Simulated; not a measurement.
Ta2O5:

```
Ta O
1.0
     3.84141    0.00000    0.00000
     0.00000    3.86272    0.00000
    -1.81894    0.00000    6.52896
Ta O
2 5
Direct
  0.35047 0.00000 0.20869
  0.64953 0.00000 0.79131
  0.50000 0.00000 0.50000
  0.81024 0.00000 0.12938
  0.18976 0.00000 0.87062
  0.33788 0.50000 0.20167
  0.66212 0.50000 0.79833
```

The cell comes from a database or a generator and needn't be the stable form of this composition.

```yaml
Program: an electronic-structure code
Task: relaxation of cell and atoms
Functional: PBE
Potentials_or_basis: built-in PAW
Cutoff: "420 eV (not typed: the program's choice for these potentials)"
k_mesh: 5 × 5 × 3
Occupations: fermi-dirac, width 0.05 eV
Spin: no spin polarisation
```

At the start: volume 13.84 Å³/atom.

Where does the relaxation end?

It ends after 7 steps and the volume is 14.10 Å³/atom (+1.9 %); space group Cmmm (No. 65, to 0.05 Å).

Step by step:
| step | energy change (eV) | largest force (eV/Å) | volume (Å³) |
| --- | --- | --- | --- |
| 1 | 0.0000 | 0.0614 | 96.88 |
| 2 | -0.0147 | 0.0335 | 98.88 |
| 3 | -0.0163 | 0.0141 | 98.65 |
| 4 | -0.0165 | 0.0055 | 98.64 |
| 5 | -0.0243 | 0.0057 | 98.64 |
| 6 | -0.0241 | 0.0013 | 98.70 |
| 7 | -0.0244 | 0.0014 | 98.70 |

Final structure:
```
Ta O
1.0
     3.86568    0.00000   -0.02200
     0.00000    3.88562    0.00000
    -1.86783    0.00000    6.58194
Ta O
2 5
Direct
  0.35395 0.00000 0.20900
  0.64605 0.00000 0.79100
  0.50000 0.00000 0.50000
  0.81383 0.00000 0.12997
  0.18617 0.00000 0.87003
  0.34779 0.50000 0.20290
  0.65221 0.50000 0.79710
```

Caveat: the plane-wave basis is chosen anew once the cell has moved, so the energies of steps on either side of that aren't comparable; the pressure holds a Pulay correction of +0.6 GPa for the finite cutoff.

Timing: a run of the PBE cell relaxation behind this (7 atoms in its input) took 11 s of wall time on 4 threads of Arm Neoverse V1, with a peak memory of 0.39 GiB. Launch command: `dft run input.yaml --threads 4 --pin off --max-ram 11264MiB --backend cpu --events-out ev --progress --plain --runs-dir out`. The host was shared, so the time is rough. The program was a development build.
